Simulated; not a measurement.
# YSi2Ru2: properties at the relaxed cell

One table from this session's results is given with a row withheld; the runs are named, their logs left out.

The COD entry's cell or inner coordinates are ideal or old and differ from later refinements, so a difference from it is no clean test against experiment.

Method: DFT PBEsol, scalar-relativistic, plane waves, PAW.

2 further runs of the same task are left out: 2 set aside as unsound or not needed.

## The structure to begin with

It takes space group I4/mmm (No. 139, tetragonal). Conventional cell: a = 4.136 Å, b = 4.136 Å, c = 9.507 Å, α = 90.00°, β = 90.00°, γ = 90.00°. Y (site symmetry 4/mmm) is surrounded by 8 Ru at 3.15 Å and 10 Si at 3.18 to 3.50 Å. Around Si (site symmetry 4mm) lie 4 Ru at 2.36 Å and 1 Si at 2.50 Å and 5 Y at 3.18 to 3.50 Å. Ru (site symmetry -4m2) is surrounded by 4 Si at 2.36 Å.

Coordinates:

```cif
data_structure
_symmetry_space_group_name_H-M 'P 1'
_symmetry_Int_Tables_number 1
_cell_length_a 5.5810
_cell_length_b 5.5810
_cell_length_c 5.5810
_cell_angle_alpha 136.501
_cell_angle_beta 136.501
_cell_angle_gamma 63.207
_cell_volume 81.31
loop_
_atom_site_label
_atom_site_type_symbol
_atom_site_fract_x
_atom_site_fract_y
_atom_site_fract_z
_atom_site_occupancy
Y1 Y 0.00000 0.00000 0.00000 1
Si1 Si 0.36861 0.36861 0.00000 1
Si2 Si 0.63139 0.63139 0.00000 1
Ru1 Ru 0.75000 0.25000 0.50000 1
Ru2 Ru 0.25000 0.75000 0.50000 1
```

This cell was relaxed beforehand with the same method: volume 16.26 Å³/atom, gap on the mesh none (metal).

The first run:

Input file input.yaml:

```yaml
crystal:
  lattice:
    - [-2.0680213575, 2.0680213575, 4.7532955787]
    - [2.0680213575, -2.0680213575, 4.7532955787]
    - [2.0680213575, 2.0680213575, -4.7532955787]
  atoms:
    - { symbol: "Y", position: [0.0, 0.0, 0.0] }
    - { symbol: Si, position: [0.3686143439, 0.3686143439, 0.0] }
    - { symbol: Si, position: [0.6313856561, 0.6313856561, 0.0] }
    - { symbol: Ru, position: [0.75, 0.25, 0.5] }
    - { symbol: Ru, position: [0.25, 0.75, 0.5] }
basis:
  ecutwfc: 420
kpoints:
  mp_grid: { grid: [12, 12, 12] }
  band_path:
    path:
      - [[0.0, 0.0, 0.0], [0.0, 0.0, 0.5], [0.25, 0.25, 0.25], [0.0, 0.5, 0.0], [0.0, 0.0, 0.0], [0.5, 0.5, -0.5], [0.29732171, 0.70267829, -0.29732171]]
      - [[-0.29732171, 0.29732171, 0.29732171], [0.0, 0.0, 0.0]]
      - [[0.0, 0.0, 0.5], [-0.09464341, 0.09464341, 0.5]]
      - [[0.5, 0.5, -0.09464341], [0.5, 0.5, -0.5]]
    npoints: 14
hamiltonian:
  xc: pbesol
scf:
  occupations: { method: gaussian, width: 0.1 }
  n_extra_bands: 12
output:
  forces: true
  stress: true
  eigenvalues: true
  populations: true
  dos: { projected: true, de: 0.02, nscf_kmesh: { grid: [18, 18, 18] } }
  bader: true
  write_density: true
  write_potential: true
  elf: true
  volumetric_format: npy
```

Started as:

```console
dft run input.yaml --threads 1 --pin off --max-ram 2560MiB --backend cpu --events-out ev --progress --plain --runs-dir out
```

Steps of the session up to this table: Static run: bands, density of states and charges; Volume × 0.97; Point at V/V0 = 1.03; Volume × 0.94; The cell scaled to 1.06 of its volume.

One of the session's tables, all rows but one given; the rest of the session is left out.

It belongs to the step «Equation of state». 

```
volume (Å³/atom)  energy above the lowest point (meV/atom)  pressure (GPa)
          15.287                                      33.6           11.69
          15.775                                         ?               ?
          16.263                                       0.0            0.00
          16.751                                       7.0           -4.46
          17.239                                      26.3           -8.13
```

**Question.** Estimate the row for volume (Å³/atom) = 15.775.

Worked estimate for «energy above the lowest point (meV/atom)». A straight line through the neighbours (15.287, 33.6) and (16.263, 0.0) gives 33.6 + (0.0 − 33.6) × (15.775 − 15.287) / (16.263 − 15.287) = 16.8; a parabola fitted to 3 rows on both sides gives 8.9.

**Answer.** energy above the lowest point (meV/atom): 7.9; pressure (GPa): 5.33. In «energy above the lowest point (meV/atom)» the line misses by +8.9 and the parabola by +1.0.

Wall time of the runs with 5 atoms in the input, where recorded: PBEsol fixed-volume relaxation (4 runs), 96 s to 1.9 min each; PBEsol cell relaxation, 2.3 min; PBEsol single point, 2.5 min. They ran on one thread of Arm Neoverse V1. Each time covers all that its run computed. The hosts were shared with other jobs. The program was a development build.
